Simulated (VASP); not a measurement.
# CsBr (Pm-3m) in VASP: notebook, part 6 of 8

VASP 6.6.1. The steps go on from the part before.

**71. Equation of state, PBE, 39.25 Å³/atom**

The input, INCAR:

```
SYSTEM = CsBr
  ADDGRID = .FALSE.
  ALGO = Normal
  EDIFF = 1E-6
  ENCUT = 350
  GGA = PE
  ISIF = 2
  ISMEAR = 0
  LASPH = .TRUE.
  LCHARG = .FALSE.
  LREAL = .FALSE.
  LWAVE = .FALSE.
  NELM = 100
  PREC = Accurate
  SIGMA = 0.05
```

The input, KPOINTS:

```
k-points
0
G
  5 5 5
  0 0 0
```

The input, POSCAR:

```
CsBr
1.0
    4.2819260788      0.0000000000      0.0000000000
    0.0000000000      4.2819260788      0.0000000000
    0.0000000000      0.0000000000      4.2819260788
Cs Br
1 1
Direct
    0.0000000000      0.0000000000      0.0000000000
    0.5000000000      0.5000000000      0.5000000000
```

Launch:

```
cat potpaw_PBE.64/Cs_sv/POTCAR potpaw_PBE.64/Br/POTCAR > POTCAR
mpirun -np 1 vasp_std > vasp.out
```

It took 9.7 s on 1 thread of AMD EPYC 7R43 (Zen 3), shared host; peak memory 0.11 GiB.

The run converged, but some of its settings lie outside the range that counts as converged, so its numbers aren't taken as properties of the crystal.

Results:

```
Free energy            : -6.0024 eV
Pressure               : 1.1 GPa
Band gap on the k mesh : 4.53 eV, direct
```

Caveat: spin-orbit coupling is left out, which moves the levels of the heavy elements.

**72. Equation of state, PBE, 41.68 Å³/atom**

INCAR is that of step 71.

KPOINTS is that of step 71.

The input, POSCAR:

```
CsBr
1.0
    4.3684529483      0.0000000000      0.0000000000
    0.0000000000      4.3684529483      0.0000000000
    0.0000000000      0.0000000000      4.3684529483
Cs Br
1 1
Direct
    0.0000000000      0.0000000000      0.0000000000
    0.5000000000      0.5000000000      0.5000000000
```

Potentials or basis: VASP PAW PBE potentials, release 64 (Cs_sv, Br).

Launch:

```
cat potpaw_PBE.64/Cs_sv/POTCAR potpaw_PBE.64/Br/POTCAR > POTCAR
mpirun -np 1 vasp_std > vasp.out
```

Wall time 10 s (1 thread of AMD EPYC 7R43 (Zen 3), shared host); peak memory 0.11 GiB.

The run converged, but some of its settings lie outside the range that counts as converged, so its numbers aren't taken as properties of the crystal.

What came out:

| Property | Result |
| --- | --- |
| Free energy | -6.0228 eV |
| Pressure | 0.2 GPa |
| Band gap on the k mesh | 4.31 eV, direct |

Caveat: spin-orbit coupling is left out, which moves the levels of the heavy elements.

**73. Equation of state, PBE, 39.25 Å³/atom**

INCAR: that of step 72 with these lines changed.

```diff
@@ -4,3 +4,3 @@
   EDIFF = 1E-6
-  ENCUT = 350
+  ENCUT = 600
   GGA = PE
```

The input, KPOINTS:

```
k-points
0
G
  4 4 4
  0 0 0
```

The input, POSCAR:

```
CsBr
1.0
    4.2819260788      0.0000000000      0.0000000000
    0.0000000000      4.2819260788      0.0000000000
    0.0000000000      0.0000000000      4.2819260788
Cs Br
1 1
Direct
    0.0000000000      0.0000000000      0.0000000000
    0.5000000000      0.5000000000      0.5000000000
```

Launch:

```
cat potpaw_PBE.64/Cs_sv/POTCAR potpaw_PBE.64/Br/POTCAR > POTCAR
mpirun -np 1 vasp_std > vasp.out
```

Run time: 18 s. Hardware: 1 thread of AMD EPYC 7R43 (Zen 3), shared host; peak memory 0.17 GiB.

These settings aren't checked as converged: the numbers below hold their error.

What came out:

```yaml
Free_energy: -6.0017 eV
Pressure: 1.2 GPa
Band_gap_on_the_k_mesh: 4.53 eV, direct
```

Caveat: spin-orbit coupling is left out, which moves the levels of the heavy elements.

**74. Equation of state, PBE, 41.68 Å³/atom**

INCAR is that of step 73.

KPOINTS is that of step 73.

The input, POSCAR:

```
CsBr
1.0
    4.3684529483      0.0000000000      0.0000000000
    0.0000000000      4.3684529483      0.0000000000
    0.0000000000      0.0000000000      4.3684529483
Cs Br
1 1
Direct
    0.0000000000      0.0000000000      0.0000000000
    0.5000000000      0.5000000000      0.5000000000
```

Launch:

```
cat potpaw_PBE.64/Cs_sv/POTCAR potpaw_PBE.64/Br/POTCAR > POTCAR
mpirun -np 1 vasp_std > vasp.out
```

Run time: 18 s. Hardware: 1 thread of AMD EPYC 7R43 (Zen 3), shared host; peak memory 0.17 GiB.

These settings aren't checked as converged: the numbers below hold their error.

What came out:

- Free energy: -6.0223 eV
- Pressure: 0.2 GPa
- Band gap on the k mesh: 4.29 eV, indirect (least direct gap 4.31 eV)

Caveat: spin-orbit coupling is left out, which moves the levels of the heavy elements.

**75. Equation of state, PBE, 39.25 Å³/atom**

INCAR: that of step 74 with these lines changed.

```diff
@@ -4,3 +4,3 @@
   EDIFF = 1E-6
-  ENCUT = 600
+  ENCUT = 400
   GGA = PE
```

The input, KPOINTS:

```
k-points
0
G
  5 5 5
  0 0 0
```

The input, POSCAR:

```
CsBr
1.0
    4.2819260788      0.0000000000      0.0000000000
    0.0000000000      4.2819260788      0.0000000000
    0.0000000000      0.0000000000      4.2819260788
Cs Br
1 1
Direct
    0.0000000000      0.0000000000      0.0000000000
    0.5000000000      0.5000000000      0.5000000000
```

Potentials or basis: VASP PAW PBE potentials, release 64 (Cs_sv, Br).

Launch:

```
cat potpaw_PBE.64/Cs_sv/POTCAR potpaw_PBE.64/Br/POTCAR > POTCAR
mpirun -np 1 vasp_std > vasp.out
```

It took 11 s on 1 thread of AMD EPYC 7R43 (Zen 3), shared host; peak memory 0.11 GiB.

These settings aren't checked as converged: the numbers below hold their error.

What came out:

```
Free energy            : -6.0024 eV
Pressure               : 1.1 GPa
Band gap on the k mesh : 4.53 eV, direct
```

Caveat: spin-orbit coupling is left out, which moves the levels of the heavy elements.

**76. Equation of state, PBE, 41.68 Å³/atom**

INCAR is that of step 75.

KPOINTS is that of step 75.

The input, POSCAR:

```
CsBr
1.0
    4.3684529483      0.0000000000      0.0000000000
    0.0000000000      4.3684529483      0.0000000000
    0.0000000000      0.0000000000      4.3684529483
Cs Br
1 1
Direct
    0.0000000000      0.0000000000      0.0000000000
    0.5000000000      0.5000000000      0.5000000000
```

Launch:

```
cat potpaw_PBE.64/Cs_sv/POTCAR potpaw_PBE.64/Br/POTCAR > POTCAR
mpirun -np 1 vasp_std > vasp.out
```

Wall time 8.9 s (1 thread of AMD EPYC 7R43 (Zen 3), shared host); peak memory 0.11 GiB.

These settings aren't checked as converged: the numbers below hold their error.

Results:

* Free energy: -6.0228 eV
* Pressure: 0.2 GPa
* Band gap on the k mesh: 4.31 eV, direct

Caveat: spin-orbit coupling is left out, which moves the levels of the heavy elements.

**77. Equation of state, PBE, 39.25 Å³/atom**

INCAR: that of step 76 with these lines changed.

```diff
@@ -4,3 +4,3 @@
   EDIFF = 1E-6
-  ENCUT = 400
+  ENCUT = 500
   GGA = PE
```

KPOINTS is that of step 76.

The input, POSCAR:

```
CsBr
1.0
    4.2819260788      0.0000000000      0.0000000000
    0.0000000000      4.2819260788      0.0000000000
    0.0000000000      0.0000000000      4.2819260788
Cs Br
1 1
Direct
    0.0000000000      0.0000000000      0.0000000000
    0.5000000000      0.5000000000      0.5000000000
```

Launch:

```
cat potpaw_PBE.64/Cs_sv/POTCAR potpaw_PBE.64/Br/POTCAR > POTCAR
mpirun -np 1 vasp_std > vasp.out
```

Run time: 12 s. Hardware: 1 thread of AMD EPYC 7R43 (Zen 3), shared host; peak memory 0.14 GiB.

The run converged, but some of its settings lie outside the range that counts as converged, so its numbers aren't taken as properties of the crystal.

Results:

| Property | Result |
| --- | --- |
| Free energy | -6.0028 eV |
| Pressure | 1.2 GPa |
| Band gap on the k mesh | 4.53 eV, direct |

Caveat: spin-orbit coupling is left out, which moves the levels of the heavy elements.

**78. Equation of state, PBE, 41.68 Å³/atom**

INCAR is that of step 77.

KPOINTS is that of step 77.

The input, POSCAR:

```
CsBr
1.0
    4.3684529483      0.0000000000      0.0000000000
    0.0000000000      4.3684529483      0.0000000000
    0.0000000000      0.0000000000      4.3684529483
Cs Br
1 1
Direct
    0.0000000000      0.0000000000      0.0000000000
    0.5000000000      0.5000000000      0.5000000000
```

Potentials or basis: VASP PAW PBE potentials, release 64 (Cs_sv, Br).

Launch:

```
cat potpaw_PBE.64/Cs_sv/POTCAR potpaw_PBE.64/Br/POTCAR > POTCAR
mpirun -np 1 vasp_std > vasp.out
```

Wall time 12 s (1 thread of AMD EPYC 7R43 (Zen 3), shared host); peak memory 0.13 GiB.

These settings aren't checked as converged: the numbers below hold their error.

What came out:

```
Free energy            : -6.0232 eV
Pressure               : 0.2 GPa
Band gap on the k mesh : 4.32 eV, direct
```

Caveat: spin-orbit coupling is left out, which moves the levels of the heavy elements.

**79. Equation of state, PBE, 39.25 Å³/atom**

INCAR: that of step 78 with these lines changed.

```diff
@@ -4,3 +4,3 @@
   EDIFF = 1E-6
-  ENCUT = 500
+  ENCUT = 200
   GGA = PE
```

The input, KPOINTS:

```
k-points
0
G
  8 8 8
  0 0 0
```

The input, POSCAR:

```
CsBr
1.0
    4.2819260788      0.0000000000      0.0000000000
    0.0000000000      4.2819260788      0.0000000000
    0.0000000000      0.0000000000      4.2819260788
Cs Br
1 1
Direct
    0.0000000000      0.0000000000      0.0000000000
    0.5000000000      0.5000000000      0.5000000000
```

Launch:

```
cat potpaw_PBE.64/Cs_sv/POTCAR potpaw_PBE.64/Br/POTCAR > POTCAR
mpirun -np 1 vasp_std > vasp.out
```

It took 12 s on 1 thread of AMD EPYC 7R43 (Zen 3), shared host; peak memory 0.08 GiB.

The run converged, but a check on its numbers failed (symmetry, net force, bounds or a known fault of this set-up), so they aren't taken as properties of the crystal.

Caveat: the cutoff lies under the usual one of these potentials, so the numbers hold a large basis-set error; spin-orbit coupling is left out, which moves the levels of the heavy elements.

**80. Equation of state, PBE, 41.68 Å³/atom**

INCAR is that of step 79.

KPOINTS is that of step 79.

The input, POSCAR:

```
CsBr
1.0
    4.3684529483      0.0000000000      0.0000000000
    0.0000000000      4.3684529483      0.0000000000
    0.0000000000      0.0000000000      4.3684529483
Cs Br
1 1
Direct
    0.0000000000      0.0000000000      0.0000000000
    0.5000000000      0.5000000000      0.5000000000
```

Launch:

```
cat potpaw_PBE.64/Cs_sv/POTCAR potpaw_PBE.64/Br/POTCAR > POTCAR
mpirun -np 1 vasp_std > vasp.out
```

It took 12 s on 1 thread of AMD EPYC 7R43 (Zen 3), shared host; peak memory 0.09 GiB.

The run converged, but a check on its numbers failed (symmetry, net force, bounds or a known fault of this set-up), so they aren't taken as properties of the crystal.

Caveat: the cutoff lies under the usual one of these potentials, so the numbers hold a large basis-set error; spin-orbit coupling is left out, which moves the levels of the heavy elements.

**81. Equation of state, PBE, 39.25 Å³/atom**

INCAR: that of step 80 with these lines changed.

```diff
@@ -4,3 +4,3 @@
   EDIFF = 1E-6
-  ENCUT = 200
+  ENCUT = 900
   GGA = PE
```

The input, KPOINTS:

```
k-points
0
G
  4 4 4
  0 0 0
```

The input, POSCAR:

```
CsBr
1.0
    4.2819260788      0.0000000000      0.0000000000
    0.0000000000      4.2819260788      0.0000000000
    0.0000000000      0.0000000000      4.2819260788
Cs Br
1 1
Direct
    0.0000000000      0.0000000000      0.0000000000
    0.5000000000      0.5000000000      0.5000000000
```

Potentials or basis: VASP PAW PBE potentials, release 64 (Cs_sv, Br).

Launch:

```
cat potpaw_PBE.64/Cs_sv/POTCAR potpaw_PBE.64/Br/POTCAR > POTCAR
mpirun -np 1 vasp_std > vasp.out
```

Wall time 24 s (1 thread of AMD EPYC 7R43 (Zen 3), shared host); peak memory 0.22 GiB.

The run converged, but some of its settings lie outside the range that counts as converged, so its numbers aren't taken as properties of the crystal.

What came out:

```yaml
Free_energy: -6.0015 eV
Pressure: 1.2 GPa
Band_gap_on_the_k_mesh: 4.53 eV, direct
```

Caveat: spin-orbit coupling is left out, which moves the levels of the heavy elements.

**82. Equation of state, PBE, 41.68 Å³/atom**

INCAR is that of step 81.

KPOINTS is that of step 81.

The input, POSCAR:

```
CsBr
1.0
    4.3684529483      0.0000000000      0.0000000000
    0.0000000000      4.3684529483      0.0000000000
    0.0000000000      0.0000000000      4.3684529483
Cs Br
1 1
Direct
    0.0000000000      0.0000000000      0.0000000000
    0.5000000000      0.5000000000      0.5000000000
```

Launch:

```
cat potpaw_PBE.64/Cs_sv/POTCAR potpaw_PBE.64/Br/POTCAR > POTCAR
mpirun -np 1 vasp_std > vasp.out
```

Wall time 35 s (1 thread of AMD EPYC 7R43 (Zen 3), shared host); peak memory 0.28 GiB.

The run converged, but some of its settings lie outside the range that counts as converged, so its numbers aren't taken as properties of the crystal.

What came out:

```
Free energy            : -6.0220 eV
Pressure               : 0.2 GPa
Band gap on the k mesh : 4.29 eV, indirect (least direct gap 4.31 eV)
```

Caveat: spin-orbit coupling is left out, which moves the levels of the heavy elements.

**83. Equation of state, PBE, 39.25 Å³/atom**

INCAR: that of step 82 with these lines changed.

```diff
@@ -4,3 +4,3 @@
   EDIFF = 1E-6
-  ENCUT = 900
+  ENCUT = 300
   GGA = PE
```

The input, KPOINTS:

```
k-points
0
G
  8 8 8
  0 0 0
```

The input, POSCAR:

```
CsBr
1.0
    4.2819260788      0.0000000000      0.0000000000
    0.0000000000      4.2819260788      0.0000000000
    0.0000000000      0.0000000000      4.2819260788
Cs Br
1 1
Direct
    0.0000000000      0.0000000000      0.0000000000
    0.5000000000      0.5000000000      0.5000000000
```

Launch:

```
cat potpaw_PBE.64/Cs_sv/POTCAR potpaw_PBE.64/Br/POTCAR > POTCAR
mpirun -np 1 vasp_std > vasp.out
```

It took 14 s on 1 thread of AMD EPYC 7R43 (Zen 3), shared host; peak memory 0.1 GiB.

The run converged, but some of its settings lie outside the range that counts as converged, so its numbers aren't taken as properties of the crystal.

What came out:

| Item | Value |
| --- | --- |
| Free energy | -6.0032 eV |
| Pressure | 1.1 GPa |
| Band gap on the k mesh | 4.53 eV, direct |

Caveat: spin-orbit coupling is left out, which moves the levels of the heavy elements.

**84. Equation of state, PBE, 41.68 Å³/atom**

INCAR is that of step 83.

KPOINTS is that of step 83.

The input, POSCAR:

```
CsBr
1.0
    4.3684529483      0.0000000000      0.0000000000
    0.0000000000      4.3684529483      0.0000000000
    0.0000000000      0.0000000000      4.3684529483
Cs Br
1 1
Direct
    0.0000000000      0.0000000000      0.0000000000
    0.5000000000      0.5000000000      0.5000000000
```

Potentials or basis: VASP PAW PBE potentials, release 64 (Cs_sv, Br).

Launch:

```
cat potpaw_PBE.64/Cs_sv/POTCAR potpaw_PBE.64/Br/POTCAR > POTCAR
mpirun -np 1 vasp_std > vasp.out
```

Wall time 21 s (1 thread of AMD EPYC 7R43 (Zen 3), shared host); peak memory 0.12 GiB.

The run converged, but some of its settings lie outside the range that counts as converged, so its numbers aren't taken as properties of the crystal.

Results:

```
Free energy            : -6.0236 eV
Pressure               : 0.2 GPa
Band gap on the k mesh : 4.29 eV, indirect (least direct gap 4.31 eV)
```

Caveat: spin-orbit coupling is left out, which moves the levels of the heavy elements.

**85. Equation of state, PBE, 39.25 Å³/atom**

INCAR: that of step 84 with these lines changed.

```diff
@@ -4,3 +4,3 @@
   EDIFF = 1E-6
-  ENCUT = 300
+  ENCUT = 350
   GGA = PE
```

KPOINTS is that of step 84.

The input, POSCAR:

```
CsBr
1.0
    4.2819260788      0.0000000000      0.0000000000
    0.0000000000      4.2819260788      0.0000000000
    0.0000000000      0.0000000000      4.2819260788
Cs Br
1 1
Direct
    0.0000000000      0.0000000000      0.0000000000
    0.5000000000      0.5000000000      0.5000000000
```

Launch:

```
cat potpaw_PBE.64/Cs_sv/POTCAR potpaw_PBE.64/Br/POTCAR > POTCAR
mpirun -np 1 vasp_std > vasp.out
```

Run time: 22 s. Hardware: 1 thread of AMD EPYC 7R43 (Zen 3), shared host; peak memory 0.12 GiB.

The run converged, but some of its settings lie outside the range that counts as converged, so its numbers aren't taken as properties of the crystal.

Results:

| Quantity | Value |
| --- | --- |
| Free energy | -6.0026 eV |
| Pressure | 1.1 GPa |
| Band gap on the k mesh | 4.53 eV, direct |

Caveat: spin-orbit coupling is left out, which moves the levels of the heavy elements.

**86. Equation of state, PBE, 41.68 Å³/atom**

INCAR is that of step 85.

KPOINTS is that of step 85.

The input, POSCAR:

```
CsBr
1.0
    4.3684529483      0.0000000000      0.0000000000
    0.0000000000      4.3684529483      0.0000000000
    0.0000000000      0.0000000000      4.3684529483
Cs Br
1 1
Direct
    0.0000000000      0.0000000000      0.0000000000
    0.5000000000      0.5000000000      0.5000000000
```

Launch:

```
cat potpaw_PBE.64/Cs_sv/POTCAR potpaw_PBE.64/Br/POTCAR > POTCAR
mpirun -np 1 vasp_std > vasp.out
```

Run time: 21 s. Hardware: 1 thread of AMD EPYC 7R43 (Zen 3), shared host; peak memory 0.13 GiB.

These settings aren't checked as converged: the numbers below hold their error.

Results:

| Item | Value |
| --- | --- |
| Free energy | -6.0229 eV |
| Pressure | 0.2 GPa |
| Band gap on the k mesh | 4.29 eV, indirect (least direct gap 4.31 eV) |

Caveat: spin-orbit coupling is left out, which moves the levels of the heavy elements.

**87. Equation of state, PBE, 39.25 Å³/atom**

INCAR: that of step 86 with these lines changed.

```diff
@@ -4,3 +4,3 @@
   EDIFF = 1E-6
-  ENCUT = 350
+  ENCUT = 400
   GGA = PE
```

KPOINTS is that of step 86.

The input, POSCAR:

```
CsBr
1.0
    4.2819260788      0.0000000000      0.0000000000
    0.0000000000      4.2819260788      0.0000000000
    0.0000000000      0.0000000000      4.2819260788
Cs Br
1 1
Direct
    0.0000000000      0.0000000000      0.0000000000
    0.5000000000      0.5000000000      0.5000000000
```

Potentials or basis: VASP PAW PBE potentials, release 64 (Cs_sv, Br).

Launch:

```
cat potpaw_PBE.64/Cs_sv/POTCAR potpaw_PBE.64/Br/POTCAR > POTCAR
mpirun -np 1 vasp_std > vasp.out
```

Wall time 25 s (1 thread of AMD EPYC 7R43 (Zen 3), shared host); peak memory 0.13 GiB.

The run converged, but some of its settings lie outside the range that counts as converged, so its numbers aren't taken as properties of the crystal.

What came out:

```yaml
Free_energy: -6.0026 eV
Pressure: 1.1 GPa
Band_gap_on_the_k_mesh: 4.53 eV, direct
```

Caveat: spin-orbit coupling is left out, which moves the levels of the heavy elements.

**88. Equation of state, PBE, 41.68 Å³/atom**

INCAR is that of step 87.

KPOINTS is that of step 87.

The input, POSCAR:

```
CsBr
1.0
    4.3684529483      0.0000000000      0.0000000000
    0.0000000000      4.3684529483      0.0000000000
    0.0000000000      0.0000000000      4.3684529483
Cs Br
1 1
Direct
    0.0000000000      0.0000000000      0.0000000000
    0.5000000000      0.5000000000      0.5000000000
```

Launch:

```
cat potpaw_PBE.64/Cs_sv/POTCAR potpaw_PBE.64/Br/POTCAR > POTCAR
mpirun -np 1 vasp_std > vasp.out
```

Run time: 22 s. Hardware: 1 thread of AMD EPYC 7R43 (Zen 3), shared host; peak memory 0.13 GiB.

These settings aren't checked as converged: the numbers below hold their error.

What came out:

```
Free energy            : -6.0229 eV
Pressure               : 0.2 GPa
Band gap on the k mesh : 4.30 eV, indirect (least direct gap 4.31 eV)
```

Caveat: spin-orbit coupling is left out, which moves the levels of the heavy elements.

**89. Equation of state, PBE, 39.25 Å³/atom**

INCAR: that of step 88 with these lines changed.

```diff
@@ -7,3 +7,3 @@
   ISIF = 2
-  ISMEAR = 0
+  ISMEAR = -5
   LASPH = .TRUE.
```

KPOINTS is that of step 88.

The input, POSCAR:

```
CsBr
1.0
    4.2819260788      0.0000000000      0.0000000000
    0.0000000000      4.2819260788      0.0000000000
    0.0000000000      0.0000000000      4.2819260788
Cs Br
1 1
Direct
    0.0000000000      0.0000000000      0.0000000000
    0.5000000000      0.5000000000      0.5000000000
```

Launch:

```
cat potpaw_PBE.64/Cs_sv/POTCAR potpaw_PBE.64/Br/POTCAR > POTCAR
mpirun -np 1 vasp_std > vasp.out
```

Run time: 25 s. Hardware: 1 thread of AMD EPYC 7R43 (Zen 3), shared host; peak memory 0.13 GiB.

These settings aren't checked as converged: the numbers below hold their error.

Results:

* Free energy: -6.0026 eV
* Pressure: 1.1 GPa
* Band gap on the k mesh: 4.53 eV, direct

Caveat: spin-orbit coupling is left out, which moves the levels of the heavy elements.

**90. Equation of state, PBE, 41.68 Å³/atom**

INCAR is that of step 89.

KPOINTS is that of step 89.

The input, POSCAR:

```
CsBr
1.0
    4.3684529483      0.0000000000      0.0000000000
    0.0000000000      4.3684529483      0.0000000000
    0.0000000000      0.0000000000      4.3684529483
Cs Br
1 1
Direct
    0.0000000000      0.0000000000      0.0000000000
    0.5000000000      0.5000000000      0.5000000000
```

Potentials or basis: VASP PAW PBE potentials, release 64 (Cs_sv, Br).

Launch:

```
cat potpaw_PBE.64/Cs_sv/POTCAR potpaw_PBE.64/Br/POTCAR > POTCAR
mpirun -np 1 vasp_std > vasp.out
```

Run time: 26 s. Hardware: 1 thread of AMD EPYC 7R43 (Zen 3), shared host; peak memory 0.13 GiB.

The run converged, but some of its settings lie outside the range that counts as converged, so its numbers aren't taken as properties of the crystal.

Results:

```yaml
Free_energy: -6.0229 eV
Pressure: 0.2 GPa
Band_gap_on_the_k_mesh: 4.30 eV, indirect (least direct gap 4.31 eV)
```

Caveat: spin-orbit coupling is left out, which moves the levels of the heavy elements.

(Continued in part 7 of 8.)
